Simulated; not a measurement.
NaScO2: computed DOS

```cif
data_structure
_symmetry_space_group_name_H-M 'R-3m:H'
_symmetry_Int_Tables_number 166
_cell_length_a 3.1626
_cell_length_b 3.1626
_cell_length_c 16.1679
_cell_angle_alpha 90.000
_cell_angle_beta 90.000
_cell_angle_gamma 120.000
_cell_volume 140.05
loop_
_atom_site_label
_atom_site_type_symbol
_atom_site_symmetry_multiplicity
_atom_site_Wyckoff_symbol
_atom_site_fract_x
_atom_site_fract_y
_atom_site_fract_z
_atom_site_occupancy
Na1 Na 3 b 0.66667 0.33333 0.83333 1
Sc1 Sc 3 a 0.00000 0.00000 0.00000 1
O1 O 6 c 0.00000 0.00000 0.73536 1
```

The runs use the primitive cell with vectors (1.581, 0.913, 5.389), (-1.581, 0.913, 5.389), (0.000, -1.826, 5.389) Å, to which the k mesh refers.

Symmetry: R-3m, No. 166, trigonal system. Conventional cell: a = 3.163 Å, b = 3.163 Å, c = 16.168 Å, α = 90.00°, β = 90.00°, γ = 120.00°. Na (site symmetry -3m) is surrounded by 6 O at 2.42 Å. Sc (site symmetry -3m) is surrounded by 6 O at 2.14 Å. O (site symmetry 3m) has 3 Sc at 2.14 Å and 3 Na at 2.42 Å as nearest neighbours.

The cell is the one relaxed in the Materials Project (mp-7914), not relaxed further here; entries there can be hypothetical.

Computed with an electronic-structure code, DFT, r2SCAN, all-electron LAPW, scalar-relativistic.

The runs use a Γ-centred 10×10×10 k mesh, Fermi–Dirac smearing of 0.02 eV, basis error target 0.5 meV/atom, no spin polarisation.

States per eV and cell, averaged over 0.4 eV, from -3.3 to 0.1 eV, with energies (bin centres) from the valence-band top; empty bins are left out. The partial columns, the largest 5 alone, are projections on Löwdin-orthogonalised atomic shells (those that the program's projection atoms carry: the occupied ones and, for some elements, an empty d or f shell; other empty shells have no column), summed over atoms of an element. Weights on diffuse s and p shells depend on that basis and aren't pure angular character.

```tsv
E (eV)	total	O 2p	Sc 3d	Sc 4s	Na 3s	Sc 3p
-3.2	1.03	0.74	0.18	0.05	0.03	0.00
-2.8	3.54	2.63	0.57	0.11	0.15	0.02
-2.4	4.35	3.52	0.51	0.11	0.08	0.04
-2.0	2.42	1.95	0.35	0.03	0.03	0.01
-1.6	5.65	4.65	0.83	0.04	0.02	0.02
-1.2	3.95	3.43	0.37	0.03	0.02	0.02
-0.8	4.49	4.17	0.16	0.01	0.03	0.03
-0.4	3.73	3.55	0.08	0.00	0.02	0.02
0.0	0.85	0.83	0.01	0.00	0.00	0.00
```

Question: Which of the resolved shells contributes most in the top eV of the valence band?

Answer: O 2p, with 94 % of all states there; Sc 3d follows with 3 %.

Question: Where is the centre of the filled Sc 3d states between -12 eV and the top of the filled states?

Answer: -1.99 eV from the valence-band top.

Cost: the run behind this (4 atoms in its input) took 78 s (wall time) on one thread (processor not recorded). The program was a development build.
